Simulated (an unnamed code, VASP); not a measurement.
**HF: VASP beside the unnamed code**

Contents of INCAR:

```
PREC     = Accurate       # precision mode
ENCUT    = 520            # plane-wave cutoff, eV
EDIFF    = 1E-6           # SCF threshold, eV
ISMEAR   = 0              # smearing method
SIGMA    = 0.1            # smearing width, eV
LREAL    = F              # projectors in reciprocal space
LASPH    = T              # aspherical terms in the spheres
NELM     = 100            # most SCF steps
ALGO     = Normal         # electronic algorithm
ISIF     = 2              # what is computed and relaxed
LWAVE    = F              # write WAVECAR
LCHARG   = T              # write CHGCAR
GGA      = PE             # functional
LELF     = T              # ELF
LVHAR    = T            
NBANDS   = 11             # bands
```

Contents of KPOINTS:

```
Automatic mesh
0
Gamma
  8 8 8
```

POSCAR

```
HF
1.0
    0.0000000000      2.1520076165      2.1520076165
    2.1520076165      0.0000000000      2.1520076165
    2.1520076165      2.1520076165      0.0000000000
H F
1 1
Direct
    0.0000000000      0.0000000000      0.0000000000
    0.5000000000      0.5000000000      0.5000000000
```

Input for the unnamed code:

```yaml
crystal:
  lattice:
    - [0.0, 2.1520076165, 2.1520076165]
    - [2.1520076165, 0.0, 2.1520076165]
    - [2.1520076165, 2.1520076165, 0.0]
  atoms:
    - { symbol: H, position: [0.0, 0.0, 0.0] }
    - { symbol: F, position: [0.5, 0.5, 0.5] }
basis:
  ecutwfc: 420
kpoints:
  mp_grid: { grid: [8, 8, 8] }
hamiltonian:
  xc: pbe
scf:
  occupations: { method: gaussian, width: 0.1 }
output:
  forces: true
  stress: true
  eigenvalues: true
```

Alike in both runs: task single point; functional PBE; k mesh 8 × 8 × 8; occupations gaussian, width 0.1 eV; no spin polarisation.

```csv
,VASP,unnamed code
version,VASP 6.6.1,unnamed code
potentials or method,"VASP PAW PBE potentials, release 64 (H, F)","scalar-relativistic, plane waves, PAW"
plane-wave cutoff (eV),520,420
valence electrons in the cell,8,8
```

The unnamed code gave:

```
gap on the k mesh at the Fermi level (eV) : 0.63
least direct gap on the mesh (eV)         : 0.63
pressure (GPa)                            : -22.6
```

Problem. Estimate VASP's values.

Solution. gap on the k mesh at the Fermi level (eV): 0.62; least direct gap on the mesh (eV): 0.62; pressure (GPa): -22.9.

Caveats: so large a pressure means that the cell lies far from this level's equilibrium, or that cutoff or potentials fall short (VASP).

Cost of the runs:

|  | VASP | unnamed code |
| --- | --- | --- |
| wall time | not given | 1.2 s |
| run on | 1 core | 1 thread |
| processor | Intel Xeon 6975P-C (Granite Rapids) | not recorded |
| launch command | `mpirun -np 1 vasp_std > vasp.out` | `dft run input.yaml --threads 1 --pin off --max-ram 1331MiB --backend cpu --events-out ev --progress --plain --runs-dir out` |

Each run was timed once on a host shared with other jobs, which can slow it. A run may also have computed things that aren't shown. The unnamed code was a development build.
